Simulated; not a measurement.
Runs of the program on SiO2. Symmetry: Ima2, No. 46, orthorhombic system. The conventional cell has a = 10.217 Å, b = 7.958 Å, c = 4.957 Å, α = 90.00°, β = 90.00°, γ = 90.00°. Si (site symmetry 1) is surrounded by 4 O at 1.61 to 1.62 Å. Around O (site symmetry 2) lie 2 Si at 1.61 Å. Around O (site symmetry m) lie 2 Si at 1.62 Å. Around O (site symmetry 1) lie 2 Si at 1.62 Å.

```csv
level,gap on the mesh (eV),pressure (GPa),relaxed volume (Å³/atom),largest force (eV/Å)
PBE,5.62,0.0,18.40,-
PBE+D4,5.67,0.0,(a),0.01
PBE+D3(BJ),5.67,0.0,17.73,-
PBE+D3(BJ)-ATM,5.67,0.0,(b),0.01
```

Alike in all rows: task relaxation of cell and atoms; potentials or basis built-in PAW; no spin polarisation; cell relaxed; k mesh 6 × 6 × 6; cutoff (eV) 420; smearing fermi-dirac 0.05 eV.

**Question.** Estimate the missing entries.

**Answer.** (a) 17.80; (b) 17.78.

Caveats: the plane-wave basis is chosen anew once the cell has moved, so the energies of steps on either side of that aren't comparable.

A k mesh can miss the band edges.

Run times: 4 timed runs behind this (inputs of 12 atoms) needed 2.7 to 3.2 min of wall time each, on 4 threads of Arm Neoverse V1. For example: PBE+D4 cell relaxation, 2.7 min; PBE cell relaxation, 3.2 min. The times give a sense of scale, and aren't a controlled comparison. The hosts were shared, and the program was a development build.
